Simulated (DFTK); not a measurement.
Runs of DFTK 0.8.2 on Si. The structure is cubic, space group Fd-3m (No. 227). Conventional cell: a = 5.444 Å, b = 5.444 Å, c = 5.444 Å, α = 90.00°, β = 90.00°, γ = 90.00°. Around Si (site symmetry -43m) lie 4 Si at 2.36 Å. 

| task | level | potentials or basis | cutoff (eV) | SCF solver | gap on the mesh (eV) | pressure (GPa) | V0 of scaled cells (Å³/atom) | B0 (GPa) |
| --- | --- | --- | --- | --- | --- | --- | --- | --- |
| equation of state | PBEsol | cp2k.nc.sr.pbe.v0_1.semicore.gth (PBE, GTH) | 571 | - | - | - | 20.23 | 91 |
| band structure | BJ06 | in-house norm-conserving set (r2SCAN, scalar relativistic) | 490 | ScfAndersonSolver | (c) | - | - | - |
| band structure | TASK | cp2k.nc.sr.pbe.v0_1.semicore.gth (PBE, GTH) | 735 | ScfAndersonSolver | 0.98 | 1.5 | - | - |
| equation of state | PBE | dojo.nc.sr.pbe.v0_4_1.standard.upf (PBE) | 653 | - | - | - | (a) | 88 |
| band structure | LDA | cp2k.nc.sr.lda.v0_1.largecore.gth (LDA, GTH) | 599 | - | 0.55 | (b) | - | - |

Alike in all rows: no spin polarisation; cell as given; k mesh 8 × 8 × 8; smearing fermi-dirac 0.05 eV.

Problem. Estimate the missing entries.

Solution. (a) 20.45; (b) -3.1; (c) 0.52.

Caveats: GTH potentials come without recommended cutoffs, and this one wasn't checked for convergence (some runs); the potentials were made for another functional, which shifts forces and pressure (some runs); the program leaves the constant c of mgga_x_tb09 at 1, so the potential is Becke-Johnson's (BJ06) and not Tran and Blaha's, with levels but no total energy (some runs); the program warned that the kinetic-energy density falls under its von Weizsäcker bound, which can give unphysical results (some runs).

A k mesh can miss the band edges.

Not every run made on this cell is shown here.

Timing: 5 timed runs behind this (inputs of 2 atoms) took 28 s to 3.4 min of wall time each (median 2.3 min), on one thread of Intel Xeon Platinum 8488C (Sapphire Rapids) or Intel Xeon Platinum 8559C (Emerald Rapids). For example: LDA band structure, 35 s; TASK band structure, 2.3 min; PBEsol equation of state, 2.4 min; PBE equation of state, 3.4 min. Launch command: `julia --threads=1 run.jl`. Each time covers all that its run computed. The hosts were shared with other jobs.
